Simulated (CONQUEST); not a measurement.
InAs under changes of volume

One of the cells (27.489 Å³/atom); the others are scaled copies at fixed shape and fractional positions:

```
In As
1.0
     4.26810    0.00000    0.00000
     0.00000    4.26810    0.00000
     0.00000    0.00000    6.03600
In As
2 2
Direct
  0.00000 0.00000 0.00000
  0.50000 0.50000 0.50000
  0.00000 0.50000 0.25000
  0.50000 0.00000 0.75000
```

```yaml
Program: CONQUEST 1.3
Functional: PBEsol
Potentials_or_basis: PseudoDojo NC PBEsol, DZP, grid of 40 × 40 × 60 points
k_mesh: 6 × 6 × 5
Occupations: fermi-dirac, width 0.05 eV
Spin: no spin polarisation
```

| volume (Å³/atom) | energy over the lowest point (meV/atom) | pressure (GPa) |
| --- | --- | --- |
| 25.840 | 50.11 | 6.8 |
| 26.389 | 30.05 | 5.0 |
| 26.939 | 15.53 | 3.5 |
| 27.489 | ? | ? |
| 28.039 | 1.00 | 0.9 |
| 28.588 | 0.00 | -0.3 |
| 29.138 | 2.76 | -1.3 |

Problem. What does the run at 27.489 Å³/atom give?

Solution. Energy over the lowest point 6.02 meV/atom; pressure 2.0 GPa.

Worked out: A Birch-Murnaghan fit of order 3 (a polynomial in V^(-2/3)) to the other rows has its minimum at 28.45 Å³/atom with B0 = V·E''(V) = 57 GPa and B' = 4.3. It gives 6.00 meV/atom at 27.489 Å³/atom, against the run's 6.02, and -dE/dV = 2.1 GPa, against 2.0.

Energies are extrapolated to zero smearing.

Caveats: the basis of atomic orbitals isn't converged, which shifts pressures, moduli and gaps; the run breaks the cell's symmetry a little.

Cost: 7 timed runs behind this (PBEsol equation of state) took 86 s to 1.7 min of wall time each (median 90 s), on one thread of Intel Xeon Platinum 8259CL (Skylake/Cascade Lake). Launch command: `Conquest`. The hosts were shared, so the times are rough.
